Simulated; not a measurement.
## BaGe2: eigenvalues along the path

```
Ba Ge
1.0
    -2.37750    2.37750    7.36550
     2.37750   -2.37750    7.36550
     2.37750    2.37750   -7.36550
Ba Ge
2 4
Direct
  0.00000 0.00000 0.00000
  0.75000 0.25000 0.50000
  0.41500 0.41500 0.00000
  0.16500 0.66500 0.50000
  0.33500 0.83500 0.50000
  0.58500 0.58500 0.00000
```

Atoms are numbered in the order listed.

The cell is COD entry 7221211, as deposited and not checked against the literature; nothing was relaxed.

Spin–orbit coupling is left out, though it moves levels of the heavy atoms by tenths of an eV or more.

Level of theory: DFT, PBE, all-electron LAPW, scalar-relativistic.

The runs use a Γ-centred 6×6×8 k mesh, Fermi–Dirac smearing of 0.05 eV, basis error target 1 meV/atom, no spin polarisation; this mesh doesn't keep the crystal's whole symmetry, which leaves small spurious terms.

Path points, in fractions of the reciprocal vectors: Γ (0.000, 0.000, 0.000), X (0.000, 0.000, 0.500), P (0.250, 0.250, 0.250), N (0.000, 0.500, 0.000), M (0.500, 0.500, -0.500), S (0.276, 0.724, -0.276), S0 (-0.276, 0.276, 0.276). Levels in eV from the Fermi level; bands 57 to 85, counted from the lowest band of the run. The gap is zero.

```
# k(1/Å) point b57 b58 b59 b60 b61 b62 b63 b64 b65 b66 b67 b68 b69 b70 b71 b72 b73 b74 b75 b76 b77 b78 b79 b80 b81 b82 b83 b84 b85
0.000 Γ -13.17 -12.70 -12.70 -12.69 -12.69 -12.54 -10.68 -8.34 -7.88 -3.51 -2.55 -2.55 -1.45 -1.30 -1.30 -0.85 0.89 0.94 2.06 2.40 2.40 2.95 3.22 3.22 3.31 3.86 3.86 4.06 4.13
0.117 - -13.15 -12.72 -12.72 -12.71 -12.70 -12.54 -10.60 -8.34 -7.87 -3.80 -2.80 -2.20 -1.57 -1.35 -1.26 -0.53 0.91 0.93 1.87 2.13 2.32 2.96 3.13 3.32 3.59 3.64 4.12 4.13 4.71
0.234 - -13.12 -12.81 -12.75 -12.74 -12.72 -12.53 -10.40 -8.32 -7.89 -4.29 -3.21 -1.91 -1.57 -1.42 -1.17 0.00 0.89 1.07 1.32 1.84 1.98 3.23 3.30 3.59 3.66 3.91 4.22 5.02 5.33
0.350 - -13.06 -12.90 -12.80 -12.77 -12.76 -12.54 -10.15 -8.28 -7.98 -4.78 -3.46 -2.29 -1.55 -1.07 -0.92 0.07 0.93 1.27 1.36 1.39 1.84 3.54 3.93 3.95 4.15 4.21 4.36 5.33 5.55
0.467 - -13.00 -12.96 -12.85 -12.80 -12.79 -12.54 -9.90 -8.20 -8.19 -5.27 -3.49 -2.57 -1.72 -0.99 -0.47 -0.25 0.62 1.49 1.77 1.94 1.95 3.80 4.00 4.53 4.58 4.78 4.81 5.09 5.69
0.584 - -12.99 -12.95 -12.89 -12.83 -12.80 -12.56 -9.69 -8.49 -8.03 -5.75 -3.34 -2.70 -1.88 -0.94 -0.57 -0.44 0.52 2.17 2.23 2.31 2.48 3.75 3.96 4.71 4.79 5.36 5.49 5.54 5.57
0.701 - -12.98 -12.95 -12.93 -12.85 -12.77 -12.58 -9.54 -8.80 -7.80 -6.23 -3.13 -2.72 -1.95 -0.92 -0.85 -0.63 0.71 2.18 2.86 2.89 3.21 3.88 4.01 4.83 5.02 5.64 5.73 5.86 5.99
0.818 - -12.96 -12.96 -12.95 -12.87 -12.71 -12.62 -9.42 -9.07 -7.50 -6.69 -2.95 -2.74 -1.82 -1.15 -0.90 -0.79 1.02 1.82 3.26 3.53 4.25 4.25 4.41 4.77 5.08 5.39 5.51 5.55 5.80
0.934 X -12.97 -12.97 -12.91 -12.91 -12.66 -12.66 -9.28 -9.28 -7.12 -7.12 -2.82 -2.82 -1.50 -1.50 -0.87 -0.87 1.40 1.40 3.75 3.75 4.60 4.60 4.73 4.73 4.82 4.82 5.58 5.58 5.80
0.961 - -12.97 -12.97 -12.91 -12.91 -12.66 -12.66 -9.28 -9.28 -7.12 -7.12 -2.82 -2.82 -1.50 -1.50 -0.87 -0.87 1.39 1.39 3.76 3.76 4.60 4.60 4.73 4.73 4.82 4.82 5.55 5.55 5.82
0.988 - -12.97 -12.97 -12.91 -12.91 -12.66 -12.66 -9.28 -9.28 -7.12 -7.12 -2.82 -2.82 -1.51 -1.51 -0.86 -0.86 1.38 1.38 3.80 3.80 4.60 4.60 4.73 4.73 4.83 4.83 5.50 5.50 5.88
1.014 - -12.97 -12.97 -12.91 -12.91 -12.66 -12.66 -9.28 -9.28 -7.12 -7.12 -2.82 -2.82 -1.51 -1.51 -0.84 -0.84 1.35 1.35 3.85 3.85 4.61 4.61 4.74 4.74 4.83 4.83 5.43 5.43 5.94
1.041 - -12.97 -12.97 -12.90 -12.90 -12.66 -12.66 -9.28 -9.28 -7.12 -7.12 -2.82 -2.82 -1.52 -1.52 -0.83 -0.83 1.32 1.32 3.92 3.92 4.62 4.62 4.75 4.75 4.84 4.84 5.36 5.36 6.01
1.068 - -12.97 -12.97 -12.90 -12.90 -12.66 -12.66 -9.28 -9.28 -7.12 -7.12 -2.82 -2.82 -1.53 -1.53 -0.81 -0.81 1.30 1.30 3.98 3.98 4.63 4.63 4.78 4.78 4.85 4.85 5.27 5.27 6.08
1.094 - -12.97 -12.97 -12.90 -12.90 -12.66 -12.66 -9.28 -9.28 -7.12 -7.12 -2.82 -2.82 -1.53 -1.53 -0.80 -0.80 1.27 1.27 4.04 4.04 4.63 4.63 4.82 4.82 4.85 4.85 5.18 5.18 6.12
1.121 - -12.97 -12.97 -12.90 -12.90 -12.66 -12.66 -9.28 -9.28 -7.12 -7.12 -2.82 -2.82 -1.54 -1.54 -0.79 -0.79 1.26 1.26 4.08 4.08 4.64 4.64 4.85 4.85 4.89 4.89 5.09 5.09 6.07
1.148 P -12.97 -12.97 -12.90 -12.90 -12.66 -12.66 -9.28 -9.28 -7.12 -7.12 -2.82 -2.82 -1.54 -1.54 -0.79 -0.79 1.25 1.25 4.09 4.09 4.64 4.64 4.85 4.85 4.94 4.94 5.03 5.03 6.05
1.230 - -12.99 -12.95 -12.90 -12.89 -12.68 -12.64 -9.35 -9.18 -7.32 -6.90 -2.87 -2.77 -1.72 -1.36 -0.80 -0.76 1.08 1.39 3.72 4.23 4.52 4.55 4.62 4.69 4.88 4.93 5.35 5.36 5.76
1.313 - -13.03 -12.95 -12.90 -12.88 -12.70 -12.63 -9.41 -9.07 -7.48 -6.66 -2.93 -2.72 -1.88 -1.21 -0.79 -0.71 0.87 1.53 3.21 3.91 4.25 4.33 4.58 4.73 4.93 4.93 5.34 5.56 5.79
1.395 - -13.07 -12.96 -12.87 -12.84 -12.71 -12.62 -9.45 -8.96 -7.60 -6.40 -2.99 -2.68 -2.01 -1.11 -0.77 -0.64 0.62 1.72 2.63 3.51 3.97 4.13 4.51 4.63 4.79 4.92 5.36 5.44 5.90
1.478 - -13.11 -12.98 -12.83 -12.81 -12.71 -12.61 -9.48 -8.85 -7.70 -6.13 -3.03 -2.65 -2.12 -1.03 -0.73 -0.56 0.34 2.00 2.08 3.13 3.73 3.98 4.16 4.38 4.62 5.12 5.17 5.67 6.14
1.561 - -13.15 -13.00 -12.79 -12.79 -12.69 -12.61 -9.51 -8.75 -7.76 -5.87 -3.04 -2.65 -2.22 -0.97 -0.71 -0.47 0.08 1.59 2.36 2.81 3.56 3.69 3.88 4.24 4.47 4.95 5.30 6.01 6.10
1.643 - -13.19 -13.02 -12.79 -12.75 -12.66 -12.62 -9.52 -8.68 -7.80 -5.65 -3.02 -2.66 -2.32 -0.92 -0.76 -0.38 -0.05 1.19 2.52 2.82 3.30 3.45 3.80 4.14 4.36 4.78 5.22 5.89 6.08
1.726 - -13.21 -13.04 -12.79 -12.71 -12.64 -12.63 -9.53 -8.64 -7.83 -5.49 -2.95 -2.67 -2.43 -0.89 -0.87 -0.30 -0.01 0.89 2.38 3.03 3.22 3.38 3.76 4.10 4.31 4.66 4.88 5.85 5.96
1.808 N -13.22 -13.04 -12.79 -12.70 -12.64 -12.63 -9.54 -8.62 -7.84 -5.44 -2.90 -2.67 -2.50 -0.92 -0.87 -0.27 0.04 0.76 2.32 2.93 3.36 3.42 3.75 4.11 4.29 4.62 4.65 5.84 5.92
1.895 - -13.20 -13.04 -12.80 -12.70 -12.63 -12.63 -9.59 -8.63 -7.79 -5.42 -2.89 -2.64 -2.47 -0.96 -0.92 -0.24 0.13 0.78 2.36 2.74 3.17 3.35 3.80 3.85 4.38 4.60 4.94 5.81 6.04
1.982 - -13.16 -13.03 -12.83 -12.70 -12.63 -12.61 -9.73 -8.63 -7.70 -5.33 -2.85 -2.55 -2.39 -1.06 -1.02 -0.13 0.37 0.83 2.32 2.45 2.77 3.25 3.49 3.65 4.25 4.95 5.44 5.81 5.99
2.069 - -13.08 -13.04 -12.84 -12.70 -12.64 -12.58 -9.92 -8.62 -7.63 -5.16 -2.80 -2.44 -2.25 -1.18 -1.12 0.03 0.68 0.91 1.83 2.32 2.61 2.95 3.21 3.44 4.20 5.24 5.54 5.65 5.96
2.155 - -13.07 -12.99 -12.82 -12.71 -12.65 -12.56 -10.13 -8.57 -7.62 -4.88 -2.73 -2.36 -2.06 -1.29 -1.19 0.22 0.98 1.04 1.28 1.98 2.62 2.79 3.05 3.29 3.96 5.03 5.29 5.54 5.61
2.242 - -13.10 -12.89 -12.78 -12.71 -12.66 -12.55 -10.34 -8.51 -7.67 -4.51 -2.66 -2.34 -1.85 -1.34 -1.25 0.20 0.86 1.02 1.42 1.83 2.40 2.87 3.16 3.25 3.54 4.41 4.90 5.21 5.21
2.329 - -13.14 -12.79 -12.74 -12.71 -12.67 -12.54 -10.52 -8.44 -7.75 -4.09 -2.61 -2.39 -1.64 -1.35 -1.28 -0.24 0.88 0.98 1.81 1.91 2.27 2.95 3.21 3.36 3.36 3.90 4.31 4.70 4.72
2.416 - -13.16 -12.72 -12.71 -12.71 -12.68 -12.54 -10.64 -8.37 -7.84 -3.70 -2.57 -2.48 -1.50 -1.32 -1.29 -0.67 0.91 0.93 2.13 2.17 2.19 3.09 3.17 3.22 3.43 3.80 3.88 4.26 4.32
2.503 Γ -13.17 -12.70 -12.70 -12.69 -12.69 -12.54 -10.68 -8.34 -7.88 -3.51 -2.55 -2.55 -1.45 -1.30 -1.30 -0.85 0.89 0.94 2.06 2.40 2.40 2.95 3.22 3.22 3.31 3.86 3.86 4.06 4.13
2.556 - -13.16 -12.71 -12.71 -12.68 -12.68 -12.55 -10.67 -8.45 -7.75 -3.57 -2.55 -2.55 -1.44 -1.30 -1.30 -0.87 0.92 0.96 2.13 2.29 2.29 2.95 3.33 3.35 3.35 3.89 3.89 3.96 4.11
2.609 - -13.15 -12.72 -12.72 -12.67 -12.67 -12.57 -10.62 -8.66 -7.51 -3.74 -2.55 -2.55 -1.41 -1.30 -1.30 -0.92 1.01 1.03 2.08 2.08 2.32 2.98 3.39 3.63 3.64 3.76 3.96 3.96 4.05
2.663 - -13.13 -12.74 -12.74 -12.65 -12.65 -12.61 -10.55 -8.88 -7.23 -3.98 -2.54 -2.54 -1.38 -1.30 -1.30 -1.00 1.14 1.16 1.86 1.86 2.59 3.01 3.49 3.56 3.96 3.96 3.97 4.10 4.10
2.716 - -13.10 -12.75 -12.75 -12.66 -12.64 -12.64 -10.45 -9.10 -6.93 -4.27 -2.53 -2.53 -1.37 -1.30 -1.30 -1.09 1.29 1.36 1.66 1.66 2.84 3.07 3.47 3.61 3.86 4.19 4.19 4.40 4.40
2.769 - -13.06 -12.76 -12.76 -12.72 -12.64 -12.64 -10.33 -9.31 -6.62 -4.60 -2.52 -2.52 -1.37 -1.30 -1.30 -1.17 1.46 1.49 1.49 1.61 2.88 3.13 3.66 3.69 3.75 4.39 4.39 4.76 4.76
2.822 - -13.01 -12.78 -12.76 -12.76 -12.63 -12.63 -10.19 -9.51 -6.30 -4.93 -2.52 -2.52 -1.37 -1.30 -1.30 -1.25 1.37 1.37 1.63 1.85 2.81 3.21 3.63 3.63 4.08 4.61 4.61 4.85 5.11
2.876 - -12.96 -12.84 -12.77 -12.77 -12.62 -12.62 -10.04 -9.70 -5.96 -5.28 -2.51 -2.51 -1.36 -1.30 -1.30 -1.30 1.29 1.29 1.79 1.98 2.86 3.30 3.40 3.51 4.57 4.84 4.84 4.89 5.23
2.929 M -12.90 -12.90 -12.77 -12.77 -12.62 -12.62 -9.87 -9.87 -5.62 -5.62 -2.51 -2.51 -1.34 -1.34 -1.30 -1.30 1.26 1.26 1.93 1.93 3.09 3.09 3.40 3.40 4.97 4.97 5.05 5.05 5.09
3.003 - -12.92 -12.90 -12.77 -12.76 -12.63 -12.62 -9.86 -9.85 -5.68 -5.62 -2.62 -2.52 -1.34 -1.32 -1.28 -1.12 1.03 1.16 1.97 2.09 3.13 3.18 3.44 3.55 4.63 4.95 4.96 5.07 5.10
3.077 - -12.96 -12.90 -12.76 -12.76 -12.65 -12.62 -9.82 -9.80 -5.84 -5.60 -2.83 -2.55 -1.35 -1.27 -1.25 -0.70 0.64 0.90 2.07 2.25 3.23 3.42 3.55 3.92 4.30 4.72 4.90 5.08 5.13
3.151 - -13.01 -12.90 -12.75 -12.75 -12.67 -12.62 -9.76 -9.70 -6.09 -5.57 -3.03 -2.60 -1.36 -1.21 -1.18 -0.18 0.25 0.59 2.23 2.31 3.32 3.52 3.71 4.27 4.38 4.52 4.73 4.87 5.09
3.225 - -13.07 -12.91 -12.76 -12.74 -12.68 -12.62 -9.69 -9.57 -6.39 -5.53 -3.18 -2.67 -1.38 -1.17 -1.07 -0.06 0.27 0.38 2.35 2.43 3.26 3.32 3.89 4.34 4.48 4.62 4.68 5.04 5.10
3.299 - -13.13 -12.93 -12.76 -12.73 -12.68 -12.62 -9.62 -9.41 -6.72 -5.50 -3.27 -2.74 -1.41 -1.20 -0.93 -0.26 -0.02 0.96 2.42 2.66 2.93 3.19 3.92 4.01 4.55 4.66 5.08 5.15 5.36
3.373 - -13.18 -12.95 -12.78 -12.72 -12.67 -12.62 -9.56 -9.23 -7.05 -5.46 -3.31 -2.80 -1.44 -1.30 -0.75 -0.35 -0.28 1.47 2.55 2.63 2.83 3.11 3.68 3.72 4.75 4.98 5.02 5.42 5.51
3.447 - -13.22 -12.97 -12.80 -12.71 -12.66 -12.62 -9.52 -9.02 -7.36 -5.43 -3.29 -2.86 -1.47 -1.42 -0.53 -0.51 -0.38 1.77 2.32 2.80 2.96 3.27 3.37 3.46 4.84 5.07 5.15 5.67 5.80
3.521 S -13.23 -12.99 -12.83 -12.70 -12.64 -12.62 -9.51 -8.81 -7.65 -5.41 -3.22 -2.89 -1.53 -1.50 -0.70 -0.40 -0.29 1.76 2.09 3.08 3.10 3.22 3.29 3.52 4.52 5.02 5.42 5.99 6.03
3.577 - -13.23 -13.00 -12.82 -12.70 -12.63 -12.62 -9.52 -8.75 -7.71 -5.41 -3.16 -2.90 -1.77 -1.29 -0.76 -0.40 -0.20 1.50 2.27 2.83 3.14 3.40 3.42 3.63 4.36 4.97 5.32 5.94 6.20
3.633 - -13.23 -13.02 -12.81 -12.70 -12.64 -12.63 -9.53 -8.69 -7.77 -5.42 -3.02 -2.90 -2.04 -1.10 -0.82 -0.37 -0.08 1.15 2.56 2.57 3.18 3.54 3.69 3.74 4.18 4.89 5.06 5.82 6.18
3.689 - -13.22 -13.04 -12.80 -12.70 -12.64 -12.63 -9.53 -8.64 -7.82 -5.43 -2.90 -2.83 -2.31 -0.97 -0.86 -0.31 0.01 0.87 2.39 2.82 3.23 3.59 3.73 3.96 4.20 4.75 4.78 5.80 6.02
3.745 - -13.22 -13.04 -12.79 -12.70 -12.64 -12.63 -9.54 -8.62 -7.84 -5.44 -2.90 -2.67 -2.50 -0.92 -0.87 -0.27 0.04 0.76 2.32 2.93 3.36 3.42 3.75 4.11 4.29 4.62 4.65 5.84 5.92
3.801 - -13.22 -13.04 -12.80 -12.70 -12.64 -12.63 -9.53 -8.64 -7.82 -5.43 -2.90 -2.83 -2.31 -0.97 -0.86 -0.31 0.01 0.87 2.39 2.82 3.23 3.59 3.73 3.96 4.20 4.75 4.78 5.80 6.02
3.857 - -13.23 -13.02 -12.81 -12.70 -12.64 -12.63 -9.53 -8.69 -7.77 -5.42 -3.02 -2.90 -2.04 -1.10 -0.82 -0.37 -0.08 1.15 2.56 2.57 3.18 3.54 3.69 3.74 4.18 4.89 5.06 5.82 6.18
3.913 - -13.23 -13.00 -12.82 -12.70 -12.63 -12.62 -9.52 -8.75 -7.71 -5.41 -3.16 -2.90 -1.77 -1.29 -0.76 -0.40 -0.20 1.50 2.27 2.83 3.14 3.40 3.42 3.63 4.36 4.97 5.32 5.94 6.20
3.969 S0 -13.23 -12.99 -12.83 -12.70 -12.64 -12.62 -9.51 -8.81 -7.65 -5.41 -3.22 -2.89 -1.53 -1.50 -0.70 -0.40 -0.29 1.76 2.09 3.08 3.10 3.22 3.29 3.52 4.52 5.02 5.42 5.99 6.03
4.060 - -13.23 -12.98 -12.87 -12.69 -12.63 -12.61 -9.56 -8.54 -7.93 -5.38 -3.06 -2.91 -1.63 -1.52 -0.88 -0.40 0.05 1.55 1.88 2.83 2.97 3.42 3.65 3.89 3.96 4.85 5.87 6.22 6.24
4.152 - -13.19 -12.96 -12.92 -12.69 -12.64 -12.59 -9.68 -8.29 -8.12 -5.31 -2.88 -2.85 -1.72 -1.52 -1.02 -0.34 0.42 1.34 1.77 2.64 2.81 3.27 3.55 3.56 4.14 5.20 5.98 6.02 6.23
4.243 - -13.13 -12.97 -12.92 -12.69 -12.65 -12.56 -9.87 -8.23 -8.09 -5.17 -2.83 -2.58 -1.84 -1.49 -1.12 -0.18 0.79 1.16 1.73 2.51 2.54 2.76 3.15 3.37 4.29 5.53 5.73 5.94 6.04
4.334 - -13.08 -12.98 -12.87 -12.69 -12.66 -12.55 -10.09 -8.29 -7.96 -4.93 -2.76 -2.29 -1.99 -1.45 -1.19 0.06 1.05 1.15 1.62 1.80 2.54 2.76 2.83 3.16 4.05 5.25 5.49 5.67 5.90
4.425 - -13.10 -12.90 -12.81 -12.70 -12.67 -12.54 -10.31 -8.32 -7.89 -4.58 -2.69 -2.15 -1.99 -1.40 -1.24 0.25 0.96 0.99 1.49 1.78 2.47 2.64 3.04 3.11 3.57 4.57 5.05 5.42 5.43
4.516 - -13.14 -12.80 -12.76 -12.70 -12.68 -12.54 -10.50 -8.33 -7.87 -4.14 -2.62 -2.32 -1.72 -1.36 -1.27 -0.11 0.83 0.95 1.82 1.90 2.28 2.83 3.22 3.24 3.29 3.97 4.41 4.84 4.86
4.607 - -13.16 -12.72 -12.72 -12.70 -12.69 -12.54 -10.63 -8.34 -7.87 -3.72 -2.57 -2.47 -1.52 -1.32 -1.29 -0.63 0.91 0.92 2.13 2.16 2.18 3.07 3.15 3.21 3.41 3.78 3.90 4.32 4.36
4.699 Γ -13.17 -12.70 -12.70 -12.69 -12.69 -12.54 -10.68 -8.34 -7.88 -3.51 -2.55 -2.55 -1.45 -1.30 -1.30 -0.85 0.89 0.94 2.06 2.40 2.40 2.95 3.22 3.22 3.31 3.86 3.86 4.06 4.13
```

The run behind this (6 atoms in its input) needed 4.9 min of wall time on 2 threads (processor not recorded). The program was a development build.
